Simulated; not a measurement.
Crystal: B2W.

```xyz
3
Lattice="3.0200 0.0000 0.0000 -1.5100 2.6154 0.0000 0.0000 0.0000 3.0500" Properties=species:S:1:pos:R:3 pbc="T T T"
W     0.0000    0.0000    0.0000
B     1.5100    0.8718    1.5250
B     0.0000    1.7436    1.5250
```

Base run:

```yaml
Program: an electronic-structure code
Functional: PBEsol
Potentials_or_basis: all-electron PAW datasets made for the crystal
Cutoff: 400 eV
Density_cutoff: 1600 eV
k_mesh: 10 × 10 × 9
Occupations: fermi-dirac, width 0.05 eV
Spin: no spin polarisation
```

Its results: pressure 29.6 GPa.

Q: The run is repeated on the same cell with these changes: potentials or basis from all-electron PAW datasets made for the crystal to all-electron LAPW, non-relativistic; cutoff from 400 eV to 285 eV; density cutoff from 1600 eV to 1140 eV. What comes out?

A: Pressure 46.1 GPa.

Caveats: the pressure on the cell as given is tens of GPa; relativity is left out, which matters for the heavier elements (some runs).

Not every run made on this cell is shown here.

Of two timed runs behind this (PBEsol band structure; inputs of 3 atoms), the shorter took 8.7 s of wall time and the longer 13 s, on 2 threads of Arm Neoverse V2. The hosts were shared with other jobs. The program was a development build.
